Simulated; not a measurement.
## A point defect in ZrO2

These are results of DFT PBE, scalar-relativistic, plane waves, PAW, not measurements. Run with 420 eV cutoff, 2×2×2 k-mesh, shifted by half a step, Gaussian smearing of 0.01 eV, collinear spin in charge -1 alone.

Host crystal, relaxed:

```
CELL_PARAMETERS angstrom
5.32379 0.00000 0.00000
0.00000 5.09810 0.00000
0.00000 0.00000 5.12797
ATOMIC_POSITIONS crystal
Zr 0.03060 0.73424 0.74990
Zr 0.53060 0.26576 0.74990
Zr 0.96940 0.26576 0.24990
Zr 0.46940 0.73424 0.24990
O 0.22600 0.46540 0.50149
O 0.36446 0.93496 0.60461
O 0.86446 0.06504 0.60461
O 0.72600 0.53460 0.50149
O 0.13554 0.93496 0.10461
O 0.77400 0.53460 0.00149
O 0.63554 0.06504 0.10461
O 0.27400 0.46540 0.00149
```

Supercell of 48 atoms, rows in host cell vectors: 1 -1 -1; -1 -1 1; -1 1 -1. Atoms relax at the host's cell, keeping the symmetry that the supercell leaves at the site. The cell is small, so energies carry finite-size errors of tenths of an eV. The host's Kohn–Sham gap is 3.85 eV. Atoms are taken from and returned to the elements' standard states. Charged cells are corrected for image charges with the computed static dielectric tensor (mean 29.0) and aligned with the host's potential at far atoms (alignment terms reach 0.47 eV). No band-filling term is added, and the Fermi level counts from the host's valence band top.

The defect is an interstitial at (0.042, 0.208, 0.875) of the host cell.

```json
{"charge": "0", "E_f at the valence band top (eV)": "1.50", "over the neutral state (eV)": "0.00", "moment (μB)": "0.00", "largest move (Å)": "1.39", "atoms near the site": "1 O at 1.46 Å"}
{"charge": "-1", "E_f at the valence band top (eV)": "3.12", "over the neutral state (eV)": "1.62", "moment (μB)": "1.00", "largest move (Å)": "1.05", "atoms near the site": "1 Zr at 2.08 Å, 1 O at 2.09 Å, 1 Zr at 2.11 Å, 1 Zr at 2.36 Å, 1 O at 2.41 Å, 1 O at 2.44 Å, 1 O at 2.57 Å, 1 O at 2.65 Å"}
{"charge": "-2", "E_f at the valence band top (eV)": "3.79", "over the neutral state (eV)": "2.29", "moment (μB)": "0.00", "largest move (Å)": "1.03", "atoms near the site": "2 Zr at 2.12 Å, 1 Zr at 2.13 Å, 1 O at 2.38 Å, 1 O at 2.41 Å, 2 O at 2.45 Å, 1 O at 2.64 Å, 1 O at 2.66 Å"}
```

Among the charges computed the stable one is 0 at the valence band top, changing to -2 at 1.14 eV. Other sites of the defect weren't tried.

Question: Which element is it? Judge by the nearest distance in charge 0 and covalent radii.
A. Tl
B. O
C. H
D. Mo
E. Pb

Answer: B. The nearest neighbour is O at 1.46 Å, and the summed covalent radii with O are 0.97 Å for H, 2.20 Å for Mo, 1.32 Å for O, 2.12 Å for Pb, 2.11 Å for Tl, so O fits best. Bonds can miss such sums by a tenth of an ångström or more.

Cost: 6 of the runs behind this (inputs of 2 to 49 atoms) took 11 s to 12 min of wall time each (median 1.8 min), on 1 to 4 threads of AMD EPYC 7R43 (Zen 3) or Arm Neoverse V2 (where recorded). For example: PBE single point (48 atoms), 19 s on 4 threads; PBE relaxation (3 runs, 49 atoms), 2.9 to 12 min each on 4 threads. Launch command of the longest: `dft run input.yaml --threads 4 --pin off --max-ram 10240MiB --backend cpu --events-out ev --progress --plain --runs-dir out`. Each time covers all that its run computed. Some machines were shared, so the times are rough. The program was a development build.
